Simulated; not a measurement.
## Alloying InGaP2 with Al

These are results of an electronic-structure code, DFT PBEsol, scalar-relativistic, plane waves, PAW, not measurements. (420 eV cutoff, 6×6×4 k-mesh, Gaussian smearing of 0.02 eV, no spin polarisation)

Reference structure (relaxed):

```yaml
crystal:
  lattice:
    - [3.99900, -6.92647, 0.00000]
    - [-3.99900, -6.92647, 0.00000]
    - [0.00000, -4.61765, -6.56187]
  atoms:
    - { symbol: In, position: [0.00071, 0.00071, 0.49786] }
    - { symbol: In, position: [0.50071, 0.00071, 0.49786] }
    - { symbol: In, position: [0.00071, 0.50071, 0.49786] }
    - { symbol: In, position: [0.50071, 0.50071, 0.49786] }
    - { symbol: Ga, position: [0.50006, 0.50006, 0.99981] }
    - { symbol: Ga, position: [0.00006, 0.50006, 0.99981] }
    - { symbol: Ga, position: [0.50006, 0.00006, 0.99981] }
    - { symbol: Ga, position: [0.00006, 0.00006, 0.99981] }
    - { symbol: P, position: [0.61936, 0.61936, 0.64191] }
    - { symbol: P, position: [0.11936, 0.61936, 0.64191] }
    - { symbol: P, position: [0.61936, 0.11936, 0.64191] }
    - { symbol: P, position: [0.11936, 0.11936, 0.64191] }
    - { symbol: P, position: [0.12986, 0.12986, 0.11042] }
    - { symbol: P, position: [0.62986, 0.12986, 0.11042] }
    - { symbol: P, position: [0.12986, 0.62986, 0.11042] }
    - { symbol: P, position: [0.62986, 0.62986, 0.11042] }
```

Al takes some of the 4 In sites (atoms counted from 1 in the order above); cell and atoms are relaxed within the symmetry of each ordered start. The mixing energy is per mixed site over the two end members in this structure and cell, which needn't be the stable phases, so a gain doesn't show that the mixture is stable. These are small ordered cells, not random alloys. Gaps are Kohn–Sham gaps, read on the k-mesh where the zone wasn't searched.

End members: InGaP2 at 22.72 Å³/atom and AlGaP2 at 20.30 Å³/atom.

(1) Do In and Al mix with a gain or a cost in energy here?

(2) How well does Vegard's rule hold for the volume?

(3) The end members' gaps are 0.66 and 1.45 eV. How does the gap bow?

## Answers

(1) With a cost in all cells computed: 10.9 meV/site at x = 0.250 (sites 2), 14.9 meV/site at x = 0.500 (sites 2 4), 11.5 meV/site at x = 0.750 (sites 1 3 4).

(2) The excess over the straight line is -0.17 % at x = 0.250, -0.23 % at x = 0.500, -0.17 % at x = 0.750.

(3) 0.94 eV at x = 0.250 (+0.09 eV from the line), 1.14 eV at x = 0.500 (+0.09 eV from the line), 1.36 eV at x = 0.750 (+0.11 eV from the line).

Cost: 5 runs of about 51 core-minutes in all, on Intel Xeon Platinum 8259CL (Skylake/Cascade Lake) (shared hosts).